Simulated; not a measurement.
# From the elastic tensor of B3Ru2 to moduli and sound speeds

All numbers below come from an electronic-structure code, DFT PBE, scalar-relativistic, plane waves, PAW. Cutoff 420 eV, 12×12×4 k-points (Γ-centred), Fermi-Dirac smearing of 0.15 eV. No spin polarisation.

Space group P6_3/mmc (No. 194), hexagonal, a = 2.918 Å, c = 12.827 Å. Around B on a site of symmetry 3m lie 3 B at 1.86 Å and 4 Ru at 2.18–2.19 Å; B on a site of symmetry -6m2 is surrounded by 6 Ru at 2.20 Å; Ru is surrounded by 7 B at 2.18–2.20 Å.

It was relaxed at this level from a cell as deposited in COD. In a metal, frequencies and elastic constants depend on the k mesh and the smearing, soft modes and shear constants most.

Relaxed-ion constants (GPa, on the Cartesian axes of the calculation):
C11 = 463.1, C12 = 196.4, C13 = 162.5, C22 = 463.1, C23 = 162.5, C33 = 779.1, C44 = 190.3, C55 = 190.3, C66 = 133.3 GPa; the others vanish.

Density 8.237 g/cm³; 10 atoms in 94.57 Å³.

With S = C⁻¹: B_V = (C11+C22+C33+2(C12+C13+C23))/9, G_V = (C11+C22+C33−C12−C13−C23+3(C44+C55+C66))/15, 1/B_R = S11+S22+S33+2(S12+S13+S23), 15/G_R = 4(S11+S22+S33−S12−S13−S23)+3(S44+S55+S66); Hill is their mean. Then v_l = √((B+4G/3)/ρ), v_t = √(G/ρ), v_m = [(2/v_t³+1/v_l³)/3]^(−1/3) and Θ = (ħ/k_B)·v_m·(6π²n/V)^(1/3) for n atoms in the volume V; E = 9BG/(3B+G), ν = (3B−2G)/(2(3B+G)) and A^U = 5G_V/G_R + B_V/B_R − 6.

```
Bulk modulus, Voigt / Reuss / Hill          : 305.3 / 294.1 / 299.7 GPa
Shear modulus, Voigt / Reuss / Hill         : 181.7 / 169.6 / 175.6 GPa
Young's modulus                             : 441 GPa
Poisson ratio                               : 0.255
Pugh ratio B/G                              : 1.71 (under 1.75, the rule of thumb for brittle)
Universal anisotropy index                  : 0.40
Longitudinal and transverse sound speeds    : 8051 and 4617 m/s
Debye temperature from the mean sound speed : 722 K
```

The PBE elastic-constant run behind this (10 atoms in its input) needed 10 min on one thread of Intel Xeon 6975P-C (Granite Rapids), with a peak memory of 0.93 GiB. Launch command: `dft run input.yaml --threads 1 --pin off --max-ram 2560MiB --backend cpu --events-out ev --progress --plain --runs-dir out`. The host was shared, so the time is rough. The program was a development build.
